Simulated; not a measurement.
# TlBF₄: a ladder of calculations

Cell of run 1: a computed structure from the Materials Project (it need not be an observed phase).

```cif
data_TlBF4
_symmetry_space_group_name_H-M 'Pnma'
_symmetry_Int_Tables_number 62
_cell_length_a 9.0730
_cell_length_b 5.5394
_cell_length_c 7.2535
_cell_angle_alpha 90.000
_cell_angle_beta 90.000
_cell_angle_gamma 90.000
loop_
_atom_site_label
_atom_site_type_symbol
_atom_site_symmetry_multiplicity
_atom_site_Wyckoff_symbol
_atom_site_fract_x
_atom_site_fract_y
_atom_site_fract_z
Tl Tl 4 c 0.6853 0.2500 0.3370
B B 4 c 0.0619 0.2500 0.6924
F9 F 8 d 0.4234 0.5429 0.3056
F13 F 4 c 0.1752 0.2500 0.5603
F17 F 4 c 0.9230 0.2500 0.6092
```

One atom of each set is listed.

All runs are DFT with the program (plane waves and PAW, scalar-relativistic unless spin–orbit coupling is named, Γ-centred meshes, Fermi–Dirac smearing where given) in this cell.

Run 1: PBE, atoms as given; 420 eV, 3×5×4 k-points, smearing 0.02 eV.
Run 2: r2SCAN, atoms as given; 500 eV, 3×5×4 k-points, smearing 0.02 eV.
Run 3: PBE with spin–orbit coupling, atoms as given; 420 eV, 3×5×4 k-points, smearing 0.02 eV.
Run 4: PBEsol, atoms as given; 420 eV, 3×5×4 k-points, smearing 0.02 eV.

(1) What does each run give, and what moves the gradients most?

Results:

(1) 

```csv
run,Tl V_zz (η),B V_zz (η),F9 V_zz (η),F13 V_zz (η),F17 V_zz (η)
1,-2.60 (0.39),-0.16 (0.71),13.69 (0.02),14.33 (0.01),14.85 (0.00)
2,-2.52 (0.45),-0.16 (0.69),13.79 (0.01),14.39 (0.01),14.82 (0.00)
3,-2.76 (0.39),-0.16 (0.71),13.67 (0.02),14.33 (0.01),14.86 (0.00)
4,-2.61 (0.38),-0.16 (0.71),13.40 (0.02),14.07 (0.01),14.65 (0.00)
```

V_zz in 10²¹ V/m². Against run 1, the gradient tensors on these sites move by at most 0.11 in run 2 (Tl), 0.16 in run 3 (Tl), 0.30 in run 4 (F9). Taken one at a time, the functional (between the two that differ most) moves the tensors on these sites by up to 0.39 (largest principal value of the change, on F9), spin–orbit coupling by 0.16 (Tl).

Time and hardware: 4 timed runs behind this (inputs of 24 atoms) took 79 s to 16 min of wall time each, on one thread of Arm Neoverse V1. Launch command: `dft run input.yaml --threads 1 --pin off --max-ram 3072MiB --backend cpu --events-out ev --progress --plain --runs-dir out`. The hosts were shared, and the program was a development build.
